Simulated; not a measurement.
**EuS: the effect of functional**

EuS:

```xyz
2
Lattice="0.0000 2.9585 2.9585 2.9585 0.0000 2.9585 2.9585 2.9585 0.0000" Properties=species:S:1:pos:R:3 pbc="T T T"
Eu    0.0000    0.0000    0.0000
S     2.9585    2.9585    2.9585
```

The cell isn't the ideal one: volume scaled by 0.98.

Alike in all runs:

- Program: an electronic-structure code
- Task: single point
- Potentials or basis: all-electron LAPW, scalar-relativistic
- Cutoff: 209 eV (chosen from the basis error)
- Basis error allowed: 0.001 eV/atom
- k mesh: 8 × 8 × 8
- Occupations: fermi-dirac, width 0.05 eV
- Spin: collinear spin, ferromagnetic start
- Starting moments: [7.0, 0.0] μB

| functional | pressure (GPa) | moment (μB) |
| --- | --- | --- |
| LDA | -6.6 | 6.96 |
| PBEsol | -4.6 | 6.97 |
| r2SCAN | ? | ? |

Task: What does the run with functional r2SCAN give?

Result: Pressure -1.0 GPa; moment 6.99 μB.

Caveats: an open f shell can end in a state above the lowest; a cell with one magnetic atom can't hold antiferromagnetic order, which such compounds often take.

Runs at the PBE level aren't shown here.

Wall times with 2 atoms in the input: LDA single point, 8.6 s; PBEsol single point, 10 s; r2SCAN single point, 20 s. They ran on 2 threads of Intel Xeon Platinum 8488C (Sapphire Rapids). This isn't a like-for-like benchmark. The hosts were shared with other jobs. The program was a development build.
